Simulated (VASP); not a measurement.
# TiPbO3 (Pm-3m) in VASP: notebook, part 2 of 2

VASP 6.6.1.

## Step 6: Single point, PBE

Input file INCAR:

```
ADDGRID = False
ALGO = Normal
EDIFF = 1E-7
ENCUT = 450
GGA = PE
ISIF = 2
ISMEAR = 0
LASPH = True
LCHARG = False
LREAL = False
LWAVE = False
NBANDS = 30
NELM = 100
PREC = Accurate
SIGMA = 0.05
```

Input file KPOINTS:

```
k-points
0
Gamma
  8 8 8
```

Input file POSCAR:

```
TiPbO3
1.0
    3.9690490000      0.0000000000      0.0000000000
    0.0000000000      3.9690490000      0.0000000000
    0.0000000000      0.0000000000      3.9690490000
Pb Ti O
1 1 3
Direct
    0.0077930000      0.0018680000     -0.0094400000
    0.4975330000      0.5032740000      0.4731830000
   -0.0215560000      0.5259030000      0.5046540000
    0.5042430000      0.4885080000      0.0022170000
    0.4889210000     -0.0147390000      0.4976990000
```

Potentials or basis: VASP PAW PBE potentials, release 64 (Pb_d, Ti_sv, O).

The run is started by

```console
$ cat potpaw_PBE.64/Pb_d/POTCAR potpaw_PBE.64/Ti_sv/POTCAR potpaw_PBE.64/O/POTCAR > POTCAR
$ mpirun -np 1 vasp_std > vasp.out
```

OUTCAR:

```text
EDIFF = 1E-7
   ENCUT = 450
   GGA = PE
   ISIF = 2
   ISMEAR = 0
   LASPH = True
   LREAL = False
   NELM = 100
   PREC = Accurate

 Found    260 irreducible k-points:

 Following reciprocal coordinates:
            Coordinates               Weight
  0.000000  0.000000  0.000000      1.000000
  0.125000  0.000000  0.000000      2.000000
  0.000000  0.125000  0.000000      2.000000
  0.000000  0.000000  0.125000      2.000000
  0.250000  0.000000  0.000000      2.000000
  0.000000  0.250000  0.000000      2.000000
   k-points           NKPTS =    260   k-points in BZ     NKDIM =    260   number of bands    NBANDS=     30
   number of dos      NEDOS =    301   number of ions     NIONS =      5
   total plane-waves  NPLWV =  21952
   dimension x,y,z NGX =    28 NGY =   28 NGZ =   28
   dimension x,y,z NGXF=    56 NGYF=   56 NGZF=   56
   ions per type =               1   1   3
   NGX,Y,Z   is equivalent  to a cutoff of  11.73, 11.73, 11.73 a.u.
   NGXF,Y,Z  is equivalent  to a cutoff of  23.46, 23.46, 23.46 a.u.
 SYSTEM =  unknown system
   PREC   = accura    normal or accurate (medium, high low for compatibility)
   ISTART =      0    job   : 0-new  1-cont  2-samecut
[... 59 lines left out ...]
 cond. band min:       7.9124751043   @ k =   0.0000   0.0000   0.0000
 fundamental gap:      1.7688833798
 Fermi energy:         6.3619866519

 k-point     1 :       0.0000    0.0000    0.0000
  band No.  band energies     occupation
      1     -50.6702      2.00000
      2     -26.9227      2.00000
      3     -26.9047      2.00000
      4     -26.8995      2.00000
      5     -11.7039      2.00000
      6     -10.6827      2.00000
[... 187 lines left out ...]
     29      12.9601      0.00000
     30      13.0060      0.00000

 [... further k-points ...]

------------------------ aborting loop because EDIFF is reached ----------------------------------------

  FORCE on cell =-STRESS in cart. coord.  units (eV):
  Direction    XX          YY          ZZ          XY          YZ          ZX
  --------------------------------------------------------------------------------------
  -------------------------------------------------------------------------------------
  Total        0.1235929      0.0859259      0.4106319     -0.0481196     -0.0118038      0.0265328
  in kB        3.1669747      2.2017869     10.5221359     -1.2330293     -0.3024625      0.6798836
  external PRESSURE =       5.2969658 kB  Pullay stress =       0.0000000 kB

 VOLUME and BASIS-vectors are now :
 -----------------------------------------------------------------------------
  energy-cutoff  :      450.00
  volume of cell :       62.53
      direct lattice vectors                 reciprocal lattice vectors
     3.969049000  0.000000000  0.000000000     0.251949522  0.000000000  0.000000000
     0.000000000  3.969049000  0.000000000     0.000000000  0.251949522  0.000000000
     0.000000000  0.000000000  3.969049000     0.000000000  0.000000000  0.251949522

 POSITION                                       TOTAL-FORCE (eV/Angst)
 -----------------------------------------------------------------------------------
      0.03093      0.00741      3.93158        -0.088471     -0.084577     -0.231971
      1.97473      1.99752      1.87809         0.204453      0.064147      0.171533
      3.88349      2.08733      2.00300         0.634323     -0.607133      0.010761
      2.00137      1.93891      0.00880        -0.456432     -0.136339     -0.043918
      1.94055      3.91055      1.97539        -0.293873      0.763903      0.093595
 -----------------------------------------------------------------------------------
    total drift:                               -0.000625     -0.000823     -0.000215

  FREE ENERGIE OF THE ION-ELECTRON SYSTEM (eV)
  ---------------------------------------------------
  free  energy   TOTEN  =       -37.6582574280 eV

  energy  without entropy=      -37.6582574280  energy(sigma->0) =      -37.65825743
```

OSZICAR:

```text
N       E                     dE             d eps       ncg     rms          rms(c)
DAV:   1     0.548377557783E+03    0.54838E+03   -0.20368E+04 15758   0.164E+03
DAV:   2     0.274211464907E+02   -0.52096E+03   -0.48808E+03 16960   0.486E+02
DAV:   3    -0.441445151959E+02   -0.71566E+02   -0.69941E+02 22832   0.186E+02
DAV:   4    -0.481204990508E+02   -0.39760E+01   -0.39683E+01 21642   0.384E+01
DAV:   5    -0.483147106446E+02   -0.19421E+00   -0.19418E+00 21856   0.659E+00    0.235E+01
DAV:   6    -0.384551022148E+02    0.98596E+01   -0.44437E+01 22648   0.646E+01    0.104E+01
DAV:   7    -0.379255597681E+02    0.52954E+00   -0.11459E+01 18408   0.292E+01    0.764E+00
DAV:   8    -0.377265890023E+02    0.19897E+00   -0.58442E-01 16110   0.713E+00    0.433E+00
DAV:   9    -0.377064478375E+02    0.20141E-01   -0.63850E-01 19648   0.783E+00    0.200E+00
DAV:  10    -0.376624429528E+02    0.44005E-01   -0.19950E-01 19804   0.395E+00    0.646E-01
DAV:  11    -0.376583653040E+02    0.40776E-02   -0.14700E-02 18150   0.117E+00    0.201E-01
DAV:  12    -0.376583550393E+02    0.10265E-04   -0.26507E-03 21986   0.404E-01    0.758E-02
DAV:  13    -0.376582764767E+02    0.78563E-04   -0.35831E-04 16632   0.200E-01    0.433E-02
DAV:  14    -0.376582634103E+02    0.13066E-04   -0.71966E-05 22752   0.762E-02    0.211E-02
DAV:  15    -0.376582576797E+02    0.57306E-05   -0.43293E-05 20326   0.435E-02    0.568E-03
DAV:  16    -0.376582576359E+02    0.43784E-07   -0.43469E-06 17908   0.184E-02    0.360E-03
DAV:  17    -0.376582574960E+02    0.13992E-06   -0.40096E-07 12876   0.634E-03    0.491E-04
DAV:  18    -0.376582574280E+02    0.67993E-07   -0.34334E-08  7806   0.193E-03
   1 F= -.37658257E+02 E0= -.37658257E+02  d E =-.285698E-12
```

stdout:

```text
POSCAR found type information on POSCAR PbTiO
 POSCAR found :  3 types and       5 ions
 scaLAPACK will be used
 LDA part: xc-table for (Slater+PW92), standard interpolation
 POSCAR, INCAR and KPOINTS ok, starting setup
 FFT: planning ... GRIDC
 FFT: planning ... GRID_SOFT
 FFT: planning ... GRID
 WAVECAR not read
 entering main loop
```

These settings aren't checked as converged: the numbers below hold their error.

Results:

* Free energy: -37.6583 eV
* Largest force: 0.878 eV/Å
* Band gap on the k mesh: 1.77 eV, indirect (least direct gap 1.84 eV)

Caveat: the cutoff is under 1.25 times the usual one of these potentials, so pressure, stress and relaxed cells hold a basis-set (Pulay) error; spin-orbit coupling is left out, which as a rule narrows the gap of such compounds by several tenths of an eV.
